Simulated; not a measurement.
Runs of the program on EuO. It takes space group Fm-3m (No. 225, cubic). The conventional cell has a = 5.144 Å, b = 5.144 Å, c = 5.144 Å, α = 90.00°, β = 90.00°, γ = 90.00°. Around Eu (site symmetry m-3m) lie 6 O at 2.57 Å. O (site symmetry m-3m) has 6 Eu at 2.57 Å as nearest neighbours.

| task | level | potentials or basis | U | cell | k mesh | cutoff (eV) | points for each segment of the path | hubbard projectors | double counting | gap on the mesh (eV) | pressure (GPa) | moment (μB) | V0 of scaled cells (Å³/atom) | relaxed volume (Å³/atom) | B0 (GPa) |
| --- | --- | --- | --- | --- | --- | --- | --- | --- | --- | --- | --- | --- | --- | --- | --- |
| single point | PBE | built-in PAW | - | as given | 12 × 12 × 12 | 420 | - | - | - | none | -4.1 | (b) | - | - | - |
| relaxation of cell and atoms | PBE | built-in PAW | - | relaxed | 9 × 9 × 9 | 420 | - | - | - | - | 0.0 | 6.96 | - | (d) | - |
| equation of state | PBE | SSSP precision PAW | - | as given | 9 × 9 × 9 | 1020 | - | - | - | - | - | - | 16.22 | - | 100 |
| band structure | r2SCAN+U | built-in PAW | Eu f U = 7 eV | as given | 9 × 9 × 9 | 500 | 14 | ortho-atomic (the default) | fll (the default) | (a) | (c) | 7.00 | - | - | - |
| equation of state | BLYP+D4 | built-in PAW | - | as given | 9 × 9 × 9 | 420 | - | - | - | - | - | - | 16.18 | - | 96 |
| relaxation of cell and atoms | RPBE+D3(BJ) | built-in PAW | - | relaxed | 9 × 9 × 9 | 420 | - | - | - | - | 0.0 | 6.82 | - | 13.50 | - |
| relaxation of cell and atoms | exchange-only PBE | built-in PAW | - | relaxed | 9 × 9 × 9 | 420 | - | - | - | none | 0.0 | 7.00 | - | 18.88 | - |

Alike in all rows: spin collinear, ferromagnetic start; smearing fermi-dirac 0.05 eV.

**Question.** Estimate the missing entries.

**Answer.** (a) 1.05; (b) 6.97; (c) 0.4; (d) 16.22.

Caveats: spin-orbit coupling is left out, which moves the levels of the heavy elements; without U or exact exchange the f levels are misplaced, which can close gaps and shift moments and volumes (some runs); a cell with one magnetic atom can't hold antiferromagnetic order, which such compounds often take (some runs); the plane-wave basis is chosen anew once the cell has moved, so the energies of steps on either side of that aren't comparable (some runs); the PAW data sets come from PBE, with cores solved anew for the run's functional, which leaves a small shift of forces and pressure (some runs); the magnetic or orbital state may not be the lowest (some runs); the k mesh misses the band edges, so the gap on the mesh is wider than the one along the path (some runs).

A k mesh can miss the band edges, and the runs leave out spin-orbit coupling on Eu.

A gap of «none» marks a metal or a gap under the smearing width.

Cost: 7 timed runs behind this (inputs of 2 atoms) took 2.1 to 18 s of wall time each (median 4.6 s), on 2 threads of AMD EPYC 9B45 (Zen 5). For example: PBE single point, 2.1 s; PBE cell relaxation, 3.9 s; r2SCAN+U band structure, 4.6 s; RPBE+D3(BJ) cell relaxation, 4.6 s; BLYP+D4 equation of state, 9 s; PBE equation of state, 18 s. Each time covers all that its run computed. The hosts were shared, and the program was a development build.
